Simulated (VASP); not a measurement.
Write the native input for VASP 6.6.1 that does the following.

```
Task                   : relaxation of cell and atoms
Functional             : LDA
Potentials or basis    : VASP PAW LDA potentials, release 64 (Ti_sv, Si)
Cutoff                 : 600 eV
k mesh                 : 6 × 8 × 8
Occupations            : fermi-dirac, width 0.05 eV
Spin                   : no spin polarisation
Ladder                 : gaps
Further INCAR settings : ALGO = Fast; EDIFF = 1e-06; IBRION = 2; EDIFFG = -0.005; NSW = 40; ISIF = 3
```

The structure of TiSi lies in POSCAR:

```
TiSi
1.0
    3.7989490000      0.0000000000      0.0000000000
    0.0000000000      1.8066970000      2.1394810000
    0.0000000000     -1.8066970000      2.1394810000
Ti Si
1 1
Direct
    0.0000000000      0.0448360000      0.0448360000
    0.5000000000      0.5566640000      0.5566640000
```

The cell comes from a database or a generator and needn't be the stable form of this composition.

These files were run (other wordings do the same):

INCAR

```
SYSTEM = TiSi
ALGO     = Fast           ! electronic algorithm
EDIFF    = 1E-6           ! SCF threshold, eV
EDIFFG   = -0.005         ! ionic threshold
ENCUT    = 600            ! plane-wave cutoff, eV
GGA      = CA             ! functional
IBRION   = 2              ! ionic algorithm
ISIF     = 3              ! what is computed and relaxed
ISMEAR   = -1             ! smearing method
LASPH    = .True.         ! aspherical terms in the spheres
LCHARG   = .False.        ! write CHGCAR
LREAL    = .False.        ! projectors in reciprocal space
LWAVE    = .False.        ! write WAVECAR
NELM     = 80             ! most SCF steps
NSW      = 40             ! ionic steps
PREC     = Accurate       ! precision mode
SIGMA    = 0.05           ! smearing width, eV
```

KPOINTS

```
k-points
0
Gamma
  6 8 8
  0 0 0
```

Potentials or basis: VASP PAW LDA potentials, release 64 (Ti_sv, Si).

Launch:

```console
$ cat potpaw_LDA.64/Ti_sv/POTCAR potpaw_LDA.64/Si/POTCAR > POTCAR
$ mpirun -np 1 vasp_std > vasp.out
```

It gave:

- Relaxed volume: 13.73 Å³/atom
- Relaxed cell: a = 3.799 Å, b = 2.697 Å, c = 2.697 Å, α = 83.70°, β = 90.00°, γ = 90.00°
- Space group after relaxing (to 0.05 Å): Cmmm (No. 65)
- Energy gained by relaxing: 30.1 meV/atom
- Ionic steps: 22
- Pressure after relaxing: 0.0 GPa
- Band gap on the k mesh: none (metal or under the smearing width)

Run time: 5.1 min on 1 thread of Intel(R) Xeon(R) Platinum 8488C (Sapphire Rapids), on a shared host, peak memory 0.18 GiB.
